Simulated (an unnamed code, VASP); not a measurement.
## One calculation of SrTe, two programs

```xyz
2
Lattice="4.1272 0.0000 0.0000 0.0000 4.1272 0.0000 0.0000 0.0000 4.1272" Properties=species:S:1:pos:R:3 pbc="T T T"
Sr    0.0000    0.0000    0.0000
Te    2.0636    2.0636    2.0636
```

Alike in both runs: task single point; functional LDA; k mesh 10 × 10 × 10; occupations gaussian, width 0.05 eV; no spin polarisation.

|  | VASP | unnamed code |
| --- | --- | --- |
| version | VASP 6.6.1 | unnamed code |
| potentials or method | VASP PAW LDA potentials, release 64 (Sr_sv, Te) | scalar-relativistic, plane waves, PAW |
| plane-wave cutoff (eV) | 520 | 420 |
| valence electrons in the cell | 16 | 26 |

```tsv
	VASP	unnamed code	unnamed code less VASP
gap on the k mesh at the Fermi level (eV)	0.38	0.40	+0.020
least direct gap on the mesh (eV)	0.38	0.40	+0.020
pressure (GPa)	-3.9	-4.0	-0.12
```

The two sets of potentials don't hold the same shells in valence.

Caveats: spin-orbit coupling is left out, which moves the levels of the heavy elements. A k mesh can miss the band edges.

How long it took:

|  | VASP | unnamed code |
| --- | --- | --- |
| wall time | not given | 6.9 s |
| run on | 1 core | 1 thread |
| processor | Intel Xeon Platinum 8488C (Sapphire Rapids) | not recorded |
| launch command | `mpirun -np 1 vasp_std > vasp.out` | `dft run input.yaml --threads 1 --pin off --max-ram 1331MiB --backend cpu --events-out ev --progress --plain --runs-dir out` |

Each run was timed once on a host shared with other jobs, which can slow it. A run may also have computed things that aren't shown. The unnamed code was a development build. These times show the scale of the cost.
